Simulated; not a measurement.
Understanding LaOF from first principles

**The experiment.** The Crystallography Open Database holds a cell as deposited of trigonal LaOF (space group R-3m), temperature not stated (2015, doi:10.1039/c5dt04028k): a, c = 4.053, 20.220 Å, 15.98 Å³/atom.

Level of theory: DFT, HSE06, scalar-relativistic, no spin polarisation; plane waves to 420 eV with PAW datasets, Γ-centred 6×6×6 mesh, 0.05 eV Gaussian smearing; PAW files: the program's generated set soft_2.

The chain of runs began from a cell as deposited in COD, expanded in volume.

The relaxed structure (symmetry read at 0.01 Å). Symmetry: R-3m, No. 166, trigonal system. Conventional cell: a = 4.042 Å, b = 4.042 Å, c = 20.238 Å, α = 90.00°, β = 90.00°, γ = 120.00°. La (site symmetry 3m) has 4 O at 2.39 to 2.42 Å and 4 F at 2.58 to 2.62 Å as nearest neighbours. O (site symmetry 3m) has 4 La at 2.39 to 2.42 Å as nearest neighbours. F (site symmetry 3m) has 4 La at 2.58 to 2.62 Å and 3 F at 2.79 Å and 3 O at 2.90 Å as nearest neighbours. (Shells end 15 % past the nearest neighbour.)

Problem. Should it be a metal or an insulator?

Solution. Formal charges La³⁺, O²⁻, F⁻ balance and leave closed shells on every ion, so a band insulator is expected, and the gap is 5.86 eV.

Problem. What kind of gap is it?

Solution. It is direct, 5.86 eV. Within 0.6 eV of the edges the projected states are 86 % O 2p at the top of the valence band and 70 % La 5d at the bottom of the conduction band. The lowest excitation takes an electron from O back to La, as in ionic insulators.

All results together:

- Volume: 15.91 Å³/atom
- Band gap: 5.86 eV
- Smallest direct gap: 5.86 eV
- f electrons (orthogonalised atomic orbitals): La 0.22

**Against experiment.** HSE06 gives 4.042, 20.238 Å and 15.91 Å³/atom, −0.5 % in volume (−0.2 % in length) from the database's cell. Agreement this close is partly luck: the calculation is for a static lattice, the crystal has zero-point motion and thermal expansion.

No spin–orbit coupling, a notable omission for heavy elements.

Timing: the HSE06 single point behind this (6 atoms in its input) needed 12 min of wall time on 4 threads of Arm Neoverse V1, with a peak memory of 4.4 GiB. The command was `dft run input.yaml --threads 4 --pin off --max-ram 8192MiB --backend cpu --events-out ev --progress --plain --runs-dir out`. The host was shared, and the program was a development build.
